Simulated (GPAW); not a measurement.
CaO in GPAW: the effect of target pressure

Crystal: CaO.

```
CELL_PARAMETERS angstrom
0.00000 2.40356 2.40356
2.40356 0.00000 2.40356
2.40356 2.40356 0.00000
ATOMIC_POSITIONS crystal
Ca 0.00000 0.00000 0.00000
O 0.50000 0.50000 0.50000
```

The cell is a database's computed one.

Alike in all runs:

```yaml
Program: GPAW 26.7.0
Task: relaxation of cell and atoms
Functional: PBEsol
Potentials_or_basis: PAW data sets generated in the run's folder for this functional
Cutoff: 800 eV
Basis: pw
k_mesh: 10 × 10 × 10
Occupations: fermi-dirac, width 0.05 eV
Spin: no spin polarisation
```

Each run relaxes the cell or the atoms first.

```tsv
target pressure	target pressure	relaxed volume (Å³/atom)	gap on the mesh (eV)
0 GPa	-	?	?
2 GPa	2 GPa	13.39	3.58
5 GPa	5 GPa	13.10	3.56
10 GPa	10 GPa	12.66	3.54
20 GPa	20 GPa	11.96	3.48
30 GPa	30 GPa	11.42	3.43
```

**Question.** What does the run with target pressure 0 GPa give?

**Answer.** Relaxed volume 13.62 Å³/atom; gap on the mesh 3.58 eV.

Worked out: In Murnaghan's law V^(-B') rises as a straight line in P. The other rows fit best with B' = 3.9, V0 = 13.62 Å³/atom and B0 = 119 GPa, which gives 13.62 Å³/atom at 0 GPa, against the run's 13.62. A straight line through the other rows of the gap on the mesh, of slope -0.00536 eV per GPa, extrapolates to 3.59 eV, against the run's 3.58.

Caveats: the real-space grid changes only in steps as the cell moves; the volume moved by over 15 % at a fixed basis, so the end points are rough (some runs).

A k mesh can miss the band edges.

Runs at the PBE level aren't shown here.

Cost: 6 timed runs behind this (PBEsol cell relaxation; inputs of 2 atoms) needed 63 s to 1.7 min of wall time each (median 83 s), on one thread of Arm Neoverse V1. The hosts were shared, so the times are rough.
